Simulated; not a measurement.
Crystal: CuO.

```
Cu O
1.0
     0.18960   -2.17229   -2.04314
    -2.01972    0.10630   -1.95984
     2.38320    2.28584   -4.38944
Cu O
2 2
Cartesian
  0.1715 0.1749 -4.1029
  -1.7484 -1.9559 -4.0297
  0.4097 0.0276 -6.3425
  0.1667 0.0172 -2.1166
```

The cell comes from a database or a generator and needn't be the stable form of this composition.

```yaml
Program: an electronic-structure code
Task: relaxation of cell and atoms
Functional: PBE
Potentials_or_basis: built-in PAW
Cutoff: "420 eV (not typed: the program's choice for these potentials)"
k_mesh: 10 × 10 × 5
Occupations: fermi-dirac, width 0.05 eV
Spin: no spin polarisation
```

At the start: volume 10.03 Å³/atom.

Problem. How do energy, volume and symmetry change on relaxing?

Solution. It ends after 33 steps and the volume is 11.20 Å³/atom (+11.7 %); space group P4_2/mmc (No. 131, to 0.05 Å).

The path:
| step | energy change (eV) | largest force (eV/Å) | volume (Å³) |
| --- | --- | --- | --- |
| 1 | 0.0000 | 1.6538 | 40.12 |
| 2 | -0.2804 | 1.0793 | 39.19 |
| 3 | -0.4346 | 0.3820 | 37.74 |
| 4 | -0.4901 | 0.6484 | 38.72 |
| 5 | -0.6436 | 0.4858 | 39.52 |
| 6 | -0.7351 | 0.6306 | 40.29 |
| 7 | -0.8434 | 0.2727 | 40.73 |
| 8 | -0.8633 | 0.3717 | 41.05 |
| 9 | -0.8827 | 0.0372 | 41.67 |
| 10 | -0.8873 | 0.0059 | 41.46 |
| 11 | -0.8874 | 0.0012 | 41.47 |
| 12 | -0.8873 | 0.0006 | 41.49 |
| 13 | -0.9826 | 0.0129 | 41.49 |
| 14 | -1.0446 | 0.0085 | 42.47 |
| 15 | -1.0719 | 0.0283 | 43.59 |
| 16 | -1.0761 | 0.0476 | 43.71 |
| 17 | -1.0781 | 0.0019 | 43.69 |
| 18 | -1.0781 | 0.0002 | 43.69 |
| 19 | -1.1223 | 0.0023 | 43.69 |
| 20 | -1.1412 | 0.0030 | 44.12 |
| 21 | -1.1489 | 0.0214 | 44.60 |
| 22 | -1.1500 | 0.0006 | 44.51 |
| 23 | -1.1499 | 0.0003 | 44.54 |
| 24 | -1.1640 | 0.0009 | 44.54 |
| 25 | -1.1682 | 0.0006 | 44.68 |
| 26 | -1.1688 | 0.0025 | 44.78 |
| 27 | -1.1689 | 0.0002 | 44.76 |
| 28 | -1.1716 | 0.0002 | 44.76 |
| 29 | -1.1721 | 0.0003 | 44.78 |
| 30 | -1.1721 | 0.0006 | 44.79 |
| 31 | -1.1723 | 0.0006 | 44.79 |
| 32 | -1.1723 | 0.0014 | 44.79 |
| 33 | -1.1724 | 0.0014 | 44.79 |

Final structure:
```
Cu O
1.0
    -0.08143   -2.92373   -2.96356
    -1.54796   -0.41348   -2.47514
     2.01616    2.18621   -5.13814
Cu O
2 2
Direct
  0.50000 0.50001 0.50000
  0.99999 0.00001 0.00000
  0.99996 0.75003 0.74999
  0.00005 0.24995 0.25001
```

Caveat: the plane-wave basis is chosen anew once the cell has moved, so the energies of steps on either side of that aren't comparable; the pressure holds a Pulay correction of +0.6 GPa for the finite cutoff; the run has no spin polarisation.

The PBE cell relaxation behind this (4 atoms in its input) took 10 min (wall time) on 2 threads of Arm Neoverse V1, with a peak memory of 0.53 GiB. The command was `dft run input.yaml --threads 2 --pin off --max-ram 5632MiB --backend cpu --events-out ev --progress --plain --runs-dir out`. The host was shared, and the program was a development build.
